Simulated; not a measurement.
# LaRuSi3 (I4mm): equation of state

An exercise on one series of results from a longer session: the logs are not shown, and one member is left open.

Computed with an electronic-structure code (DFT r²SCAN, scalar-relativistic, plane waves, PAW, unless a step's input says otherwise).

### The structure to begin with

It takes space group I4mm (No. 107, tetragonal). Conventional cell: a = 4.262 Å, b = 4.262 Å, c = 9.970 Å, α = 90.00°, β = 90.00°, γ = 90.00°. La (site symmetry 4mm) is surrounded by 12 Si at 3.12 to 3.37 Å and 5 Ru at 3.40 to 3.42 Å. Si (site symmetry 4mm) has 1 Ru at 2.37 Å and 4 Si at 2.65 Å and 4 La at 3.12 Å as nearest neighbours. Around Si (site symmetry 2mm) lie 2 Ru at 2.37 Å and 2 Si at 2.65 Å and 4 La at 3.19 to 3.37 Å. Ru (site symmetry 4mm) has 5 Si at 2.37 Å as nearest neighbours.

As a file:

```cif
data_structure
_symmetry_space_group_name_H-M 'I4mm'
_symmetry_Int_Tables_number 107
_cell_length_a 4.2625
_cell_length_b 4.2625
_cell_length_c 9.9705
_cell_angle_alpha 90.000
_cell_angle_beta 90.000
_cell_angle_gamma 90.000
_cell_volume 181.15
loop_
_atom_site_label
_atom_site_type_symbol
_atom_site_symmetry_multiplicity
_atom_site_Wyckoff_symbol
_atom_site_fract_x
_atom_site_fract_y
_atom_site_fract_z
_atom_site_occupancy
La1 La 2 a 0.50000 0.50000 0.49891 1
Si1 Si 2 a 0.00000 0.00000 0.41814 1
Si2 Si 4 b 0.50000 0.00000 0.26064 1
Ru1 Ru 2 a 0.50000 0.50000 0.15567 1
```

An earlier run at r²SCAN left this cell at 18.115 Å³/atom and 0.02 GPa (14×14×14 mesh).

Volume factors to run: 0.980, 1.020, 0.960, 1.040.

The first run:

Input file input.yaml:

```yaml
crystal:
  lattice:
    - [-2.1169407688, 2.1169407688, 4.9517668342]
    - [2.1169407688, -2.1169407688, 4.9517668342]
    - [2.1169407688, 2.1169407688, -4.9517668342]
  atoms:
    - { symbol: La, position: [0.998909147, 0.998909147, 0.0] }
    - { symbol: Si, position: [0.4181407957, 0.4181407957, 0.0] }
    - { symbol: Si, position: [0.2606401293, 0.7606401293, 0.5] }
    - { symbol: Si, position: [0.7606401293, 0.2606401293, 0.5] }
    - { symbol: Ru, position: [0.655670789, 0.655670789, 0.0] }
basis:
  ecutwfc: 500
  ecutrho_ratio: 4
kpoints:
  mp_grid: { grid: [14, 14, 14] }
hamiltonian:
  xc: r2scan
scf:
  occupations: { method: gaussian, width: 0.05 }
output:
  forces: true
  stress: true
  eigenvalues: true
relax:
  f_tol: 0.01
  max_steps: 40
  cell: { stress_tol: 0.1, fix: [volume] }
```

Command:

```
> dft run input.yaml --threads 4 --pin off --max-ram 10240MiB --backend cpu --events-out ev --progress --plain --runs-dir out
```

Steps of the session up to this table: At 0.980 of the relaxed volume; Volume × 1.020; Volume × 0.960; Scaling the volume by 1.040.

One table of the session follows, with a row left open; its other results are not shown here.

It belongs to the step «Energy and pressure against volume». 

```
volume (Å³/atom)  energy (meV/atom)  pressure (GPa)
          17.391              11.66            5.37
          17.753               2.80            2.54
          18.115               0.00            0.02
          18.477                  ?               ?
          18.840              10.10           -4.29
```

**Question.** Estimate the row for volume (Å³/atom) = 18.477.

Worked estimate for «energy (meV/atom)». A straight line through the neighbours (18.115, 0.00) and (18.840, 10.10) gives 0.00 + (10.10 − 0.00) × (18.477 − 18.115) / (18.840 − 18.115) = 5.04; a parabola fitted to 3 rows on both sides gives 2.42.

As computed: energy (meV/atom): 2.63; pressure (GPa): -2.27. In «energy (meV/atom)» the line misses by +2.41 and the parabola by -0.21.

Wall-clock times with 5 atoms in the input, where recorded: r2SCAN single point, 1.7 min; r2SCAN fixed-volume relaxation (4 runs), 96 s to 2 min each. They ran on 4 threads of Intel Xeon Platinum 8488C (Sapphire Rapids). Each time covers all that its run computed. The hosts were shared with other jobs. The program was a development build.
